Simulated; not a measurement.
## Polymorphs of B

Computed with DFT r2SCAN, scalar-relativistic, plane waves, PAW. Settings: cutoff 500 eV, Γ-centred meshes no coarser than 0.19 Å⁻¹ for metals and 0.3 Å⁻¹ for insulators (2π included), Gaussian smearing.

Temperature and zero-point effects are left out. The comparison covers the computed candidates alone. For metals, differences of a few meV/atom aren't resolved. No dispersion correction is applied, so the spacing between layers, chains or molecules is poorly fixed, and with it the volume and density (B R-3m, B P6/mmm, B P6_3/mmc). No run is spin-polarised.

| # | started from | space group | atoms | V (Å³/atom) | ΔE (meV/atom) | gap on mesh (eV) |
| --- | --- | --- | --- | --- | --- | --- |
| 1 | database cell | R-3m (No. 166) | 12 | 7.2 | 0 | 1.63 |
| 2 | database cell | R-3m (No. 166) | 15 | 7.8 | 217 | 0.00 |
| 3 | database cell | Cm (No. 8) | 12 | 7.9 | 298 | 0.00 |
| 4 | alpha-gallium type | Cmce (No. 64) | 4 | 6.4 | 305 | 0.00 |
| 5 | iodine type, changed | Fmmm (No. 69) | 2 | 6.8 | 625 | 0.00 |
| 6 | samarium (9R) type, changed | R-3m (No. 166) | 3 | 9.3 | 745 | 0.00 |
| 7 | simple hexagonal type, changed | P6/mmm (No. 191) | 1 | 9.4 | 747 | 0.00 |
| 8 | hcp type, changed | P6_3/mmc (No. 194) | 2 | 9.4 | 747 | 0.00 |
| 9 | lonsdaleite type, changed | P6/mmm (No. 191) | 2 | 7.6 | 793 | 0.00 |
| 10 | graphite type, changed | P6_3/mmc (No. 194) | 4 | 7.9 | 928 | 0.00 |
| 11 | diamond type | Fd-3m (No. 227) | 2 | 8.3 | 996 | 0.00 |
| 12 | beta-tin type, changed | I4_1/amd (No. 141) | 2 | 8.2 | 1007 | 0.00 |
| 13 | alpha-mercury type, changed | R-3m (No. 166) | 1 | 6.4 | 1144 | 0.00 |
| 14 | omega type, changed | P6/mmm (No. 191) | 3 | 8.9 | 1177 | 0.00 |
| 15 | simple cubic type | Pm-3m (No. 221) | 1 | 6.7 | 1208 | 0.00 |
| 16 | dhcp type, changed | P6_3/mmc (No. 194) | 4 | 6.4 | 1417 | 0.00 |
| 17 | fcc type | Fm-3m (No. 225) | 1 | 5.8 | 1460 | 0.00 |
| 18 | beta-tungsten (A15) type | Pm-3n (No. 223) | 8 | 6.1 | 1650 | 0.00 |
| 19 | bcc type | Im-3m (No. 229) | 1 | 6.0 | 1836 | 0.00 |

The lowest structure: Space group R-3m (No. 166), trigonal, a = 4.899 Å, c = 12.514 Å. B on Wyckoff site h (6 atoms of the primitive cell) is coordinated by 6 B at 1.67–1.80 Å; B on Wyckoff site h (6 atoms of the primitive cell) is coordinated by 5 B at 1.77–1.80 Å and 2 B at 2.01 Å.

Space group R-3m:H (No. 166). a = 4.899 Å, b = 4.899 Å, c = 12.514 Å, α = 90.00°, β = 90.00°, γ = 120.00°
| atom | site | symmetry | x | y | z |
| --- | --- | --- | --- | --- | --- |
| B | 18h | .m | 0.1185 | 0.8815 | 0.8914 |
| B | 18h | .m | 0.5296 | 0.4704 | 0.6909 |

The second: Space group R-3m (No. 166), trigonal, a = 5.800 Å, c = 12.003 Å. B on Wyckoff site b (1 atom of the primitive cell) is coordinated by 2 B at 1.61 Å; B on Wyckoff site h (6 atoms of the primitive cell) has 6 B at 1.69–1.80 Å; B on Wyckoff site h (6 atoms of the primitive cell) has 6 B at 1.72–1.89 Å; B on Wyckoff site c (2 atoms of the primitive cell) has 4 B at 1.61–1.69 Å.

Question: Which structure would take over first under pressure, if all were incompressible?

Answer: Number 4, Cmce (No. 64), has the least ΔE/ΔV: 305 meV/atom over 7.22 − 6.38 Å³/atom, about 58 GPa. This crude estimate ignores compression.

Timing: 24 of the runs behind this (r2SCAN cell relaxation) took 7.1 s to 15 min of wall time each (median 53 s), on 1 to 2 threads (processor not recorded). The program was a development build.
